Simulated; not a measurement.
The system is MoN2.

```xyz
6
Lattice="5.3647 -1.8690 0.0000 5.3647 1.8690 0.0000 -1.5858 0.0000 3.8732" Properties=species:S:1:pos:R:3 pbc="T T T"
Mo    6.1302    0.0000    1.1923
Mo    3.0134    0.0000    2.6809
N     4.9368    0.0000    3.2725
N     4.2068    0.0000    0.6007
N     8.0594    0.0000    2.1556
N     1.0842    0.0000    1.7177
```

The cell comes from a database or a generator and needn't be the stable form of this composition.

Below is the output of the program for this cell. Logs are shortened: lines on timing, memory, paths and dates and some standing lists are left out, and cuts for length are marked.

```text
Warning: RAYON_NUM_THREADS=2 ignored (pool sized by the plan → 2); use --threads N
Engine: dft, aarch64-unknown-linux-gnu
Pseudopotentials: kind: paw
Pseudopotential: Mo, paw, valence charge 14, recommended cutoff 420 eV (normal), Mo.paw
Pseudopotential: N, paw, valence charge 5, recommended cutoff 420 eV (normal), N.paw
Functional definition: PBEsol
  exchange = pbesol_x
  correlation = pbesol_c
Crystal: 6 atoms, lattice volume = 77.671 Å³
Basis set: ecut = 420 eV, 1515 PW (Γ), exchange–correlation on 80×80×60 points (8 copies of the dense FFT grid, shifted against one another)
Bands: 30, of which v1, the nominal top of the filled ones, is band 24 counted from 1 (23 counted from 0)
Symmetry: 4 space group operations
Space group: C2/m (ITA 12), of the structure as read, at distance tolerance 4.3e-5 Å
k-points: 129 of 448
Non-local potential: Mo, projectors of the file, l = 0: 3, l = 1: 2, l = 2: 2, l = 3: 1
Non-local potential: N, projectors of the file, l = 0: 2, l = 1: 2, l = 2: 1
PAW form: soft (Blöchl's): semilocal exchange-correlation on the pseudo side does not see the compensation charge
PAW frozen core: Mo, regenerated for the run's functional, and the local potential with it (the file was generated under x = pbe(κ = 0.804, μ = 0.2195149727645171), c = pbe(β = 0.06672455060314922))
PAW frozen core: N, regenerated for the run's functional, and the local potential with it (the file was generated under x = pbe(κ = 0.804, μ = 0.2195149727645171), c = pbe(β = 0.06672455060314922))
[... 406 lines left out ...]
Entropy (-TS):   -0.005494 eV (-0.916 meV/atom)
Fermi energy:    11.879253 eV
--- Per-component energies (eV) ---
  E_band       = -302.795751
  E_kinetic    = 1395.790589
  E_local      = -3187.295947  (includes V_loc(G=0)·N_el)
  E_nonlocal   = 468.847131
  E_hartree    = 1069.484530
  E_xc         = -599.259800
  E_vxc        = -756.085912  (∫ρ·V_xc dr)
  E_paw        = -6774.408135  (= ΣΔE_a)
  E_vpaw       = -363.021031  (= ΣTr[D̂ρ^β])
  E_aug_tail   = 0.000358  (compensation charges beyond the density's cutoff)
  E_ewald      = -3682.779277
  E_core_change = 0.530994  (= ΣΔE_core)
  E_smearing   = -0.005494  (= −TS)
  E_closure    = 0.000000  (closes the sum)
  Σ components = -11309.095051   (vs F -11309.095051, Δ=0.00e0)
--- Forces (eV/Å), atoms counted from 1 ---
  atom   1  Mo     0.00135475     0.00000000     0.00118018
  atom   2  Mo    -0.00135475    -0.00000000    -0.00118018
  atom   3  N     -0.00068331    -0.00000000     0.00022527
  atom   4  N      0.00068331     0.00000000    -0.00022527
  atom   5  N     -0.00016601     0.00000000    -0.00040397
  atom   6  N      0.00016601    -0.00000000     0.00040397
  max |Σ_I F_I| component: 2.71e-19 eV/Å
--- Stress (GPa, compression-positive) ---
        0.006792      -0.000000       0.005858
       -0.000000      -0.001877       0.000000
        0.005858       0.000000       0.018138
  P = ⅓ Tr σ = 0.0077 GPa (0.077 kbar)
--- Band table (eV; the first three rows and the last of 129) ---
  k-point 0: bands = ["-49.8821", "-49.8502", "-24.2561", "-24.0361", "-24.0042", "-23.9906", "-23.9495", "-23.8835", "-3.8373", "-2.0851", "-1.7099", "-1.3583", "5.2866", "5.9132", "6.2987", "6.6622", "7.5234", "8.0532", "9.2447", "9.8055", "9.9827", "10.5974", "11.7470", "11.8742", "11.9035", "12.2345", "15.0080", "15.9794", "16.4842", "16.8319"]
  k-point 1: bands = ["-49.8804", "-49.8510", "-24.2440", "-24.0369", "-24.0089", "-24.0017", "-23.9550", "-23.9006", "-3.6655", "-2.0578", "-1.7364", "-1.2816", "5.2092", "6.0678", "6.3186", "6.5055", "7.4487", "8.1049", "9.4619", "9.6924", "9.9338", "10.3904", "11.1654", "11.6978", "12.0509", "13.2112", "14.6699", "15.0614", "16.3977", "16.7568"]
  k-point 2: bands = ["-49.8759", "-49.8532", "-24.2134", "-24.0444", "-24.0383", "-23.9965", "-23.9752", "-23.9400", "-3.2272", "-1.9591", "-1.8101", "-1.2145", "5.2843", "6.3652", "6.3662", "6.5450", "7.2797", "7.8954", "9.1865", "9.4777", "9.9670", "10.1069", "10.6658", "11.1806", "12.6399", "13.8127", "14.1194", "14.4337", "16.4528", "16.7338"]
  k-point 128: bands = ["-49.8704", "-49.8569", "-24.2013", "-24.1427", "-24.0401", "-23.9916", "-23.9713", "-23.9063", "-2.7735", "-1.8931", "-1.7948", "-1.3437", "5.4179", "5.8051", "6.3152", "7.2728", "7.8604", "7.9976", "8.7259", "9.0646", "9.0686", "9.9166", "10.3348", "11.1999", "12.9119", "13.6561", "13.9931", "15.0325", "16.8099", "16.8526"]
--- Relaxed structure (28 steps of the walk, 24 accepted, 3 SCFs on fresh bases) ---
  F+E_penalty+E_count = -11309.09505107 eV   max|allowed force component| = 1.355e-3 eV/Å   (the final SCF, on the basis selected at the relaxed cell)
  cell:  # Å, volume = 69.3152 Å³
    - [5.35336432758674, -1.7526804711366968, 0.6766537510403158]
    - [5.35336432758674, 1.7526804711366968, 0.6766537510403158]
    - [-1.0938795037724327, 0.0, 3.5555003898908875]
  atoms:
    - { symbol: Mo, position: [0.626459499987978, 0.626459499987978, 0.3131311981303811] }
    - { symbol: Mo, position: [0.373540500012022, 0.373540500012022, 0.6868688018696186] }
    - { symbol: N, position: [0.5599286215620798, 0.5599286215620798, 0.7769112770250813] }
    - { symbol: N, position: [0.4400713784379204, 0.4400713784379204, 0.2230887229749186] }
    - { symbol: N, position: [0.8042432185824151, 0.8042432185824151, 0.7107357712803403] }
    - { symbol: N, position: [0.19575678141758482, 0.19575678141758482, 0.28926422871965946] }
```

Problem. Write the input and the command behind it.

Solution. Relaxation of cell and atoms with PBEsol, no spin polarisation. The files as run (others can give the same):

input.yaml
```yaml
crystal:
  lattice:
    - [5.364707, -1.869004, 0.0]
    - [5.364707, 1.869004, 0.0]
    - [-1.585762, 0.0, 3.873205]
  atoms:
    - { symbol: Mo, position: [0.616846, 0.616846, 0.307843] }
    - { symbol: Mo, position: [0.383154, 0.383154, 0.692157] }
    - { symbol: "N", position: [0.584995, 0.584995, 0.844912] }
    - { symbol: "N", position: [0.415005, 0.415005, 0.155088] }
    - { symbol: "N", position: [0.833405, 0.833405, 0.55653] }
    - { symbol: "N", position: [0.166595, 0.166595, 0.44347] }
hamiltonian:
  xc: pbesol
  pseudopotentials: { kind: paw }
kpoints:
  mp_grid: { grid: [8, 8, 7] }
scf:
  occupations: { method: fermi_dirac, width: 0.05 }
output:
  forces: true
  stress: true
  eigenvalues: true
  write_density: true
  write_potential: true
  elf: true
  volumetric_format: npy
relax:
  f_tol: 0.01
  max_steps: 40
  cell: { stress_tol: 0.05 }
```

Potentials or basis: built-in PAW.
Command:
```sh
$ dft run input.yaml --threads 2 --pin off --max-ram 5632MiB --backend cpu --events-out ev --progress --plain --runs-dir out
```

Caveat: the plane-wave basis is chosen anew once the cell has moved, so the energies of steps on either side of that aren't comparable; the pressure holds a Pulay correction of +0.5 GPa for the finite cutoff; the PAW data sets come from PBE, with cores solved anew for the run's functional, which leaves a small shift of forces and pressure.
